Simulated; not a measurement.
InTe, 2 atoms in the cell. The structure is cubic, space group Pm-3m (No. 221). The conventional cell has a = 3.882 Å, b = 3.882 Å, c = 3.882 Å, α = 90.00°, β = 90.00°, γ = 90.00°. Te (site symmetry m-3m) is surrounded by 8 In at 3.36 Å. In (site symmetry m-3m) is surrounded by 8 Te at 3.36 Å. The cell comes from a database or a generator and needn't be the stable form of this composition.

```yaml
Program: an electronic-structure code
Task: single point
Functional: HSE06 form with a typed share of exact exchange
Potentials_or_basis: built-in PAW
Cutoff: "420 eV (not typed: the program's choice for these potentials)"
k_mesh: 4 × 4 × 4
Occupations: fermi-dirac, width 0.05 eV
Spin: no spin polarisation
Screening_1/Å: 0.6
Share_of_exact_exchange: 0.25
```

Potentials or basis: built-in PAW.

Run with:

```console
$ dft run input.yaml --threads 2 --pin off --max-ram 5632MiB --backend cpu --events-out ev --progress --plain --runs-dir out
```

Hardware: 2 threads of Intel(R) Xeon(R) Platinum 8223CL CPU @ 3.00GHz (Skylake/Cascade Lake), on a shared host.

Estimate the wall time of this run.

It took 15 s on 2 threads of Intel(R) Xeon(R) Platinum 8223CL CPU @ 3.00GHz (Skylake/Cascade Lake), with other jobs on the host, peak memory 0.92 GiB. Counts: scf iterations 16, plane waves 1189, k points 10, bands 19.
